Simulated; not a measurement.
RbCl at several levels of theory

One geometry, relaxed with PBE, and single points on it; plane waves with PAW potentials, scalar-relativistic unless the row names spin-orbit coupling. No spin polarisation. Meshes are on the primitive cell of 2 atoms. Gaps are the least over mesh and band path; pressure is positive in compression. Smearing is Gaussian, 0.02 eV. Stresses of the hybrids are converged loosely, to a few tenths of a GPa.

```xyz
2
Lattice="3.9985 0.0000 0.0000 0.0000 3.9985 0.0000 0.0000 0.0000 3.9985" Properties=species:S:1:pos:R:3 pbc="T T T"
Rb    0.0000    0.0000    0.0000
Cl    1.9992    1.9992    1.9992
```

```json
{"level": "HSE06", "cutoff (eV)": "420", "k mesh": "4×4×4", "gap (eV)": "6.09", "pressure (GPa)": "-0.3", "rough cost with bands (core-min)": "1.7"}
```

Question: What does PBE0 give on the same cell?

Answer:
| level | cutoff (eV) | k mesh | gap (eV) | pressure (GPa) | rough cost with bands (core-min) |
| --- | --- | --- | --- | --- | --- |
| PBE0 | 420 | 4×4×4 | 6.82 | -0.4 | 1.7 |

This CsCl-type form isn't the usual stable structure of the compound.

Hardware used for the timed runs behind this: 2 threads of Arm Neoverse V1. The hosts were shared, and the program was a development build.
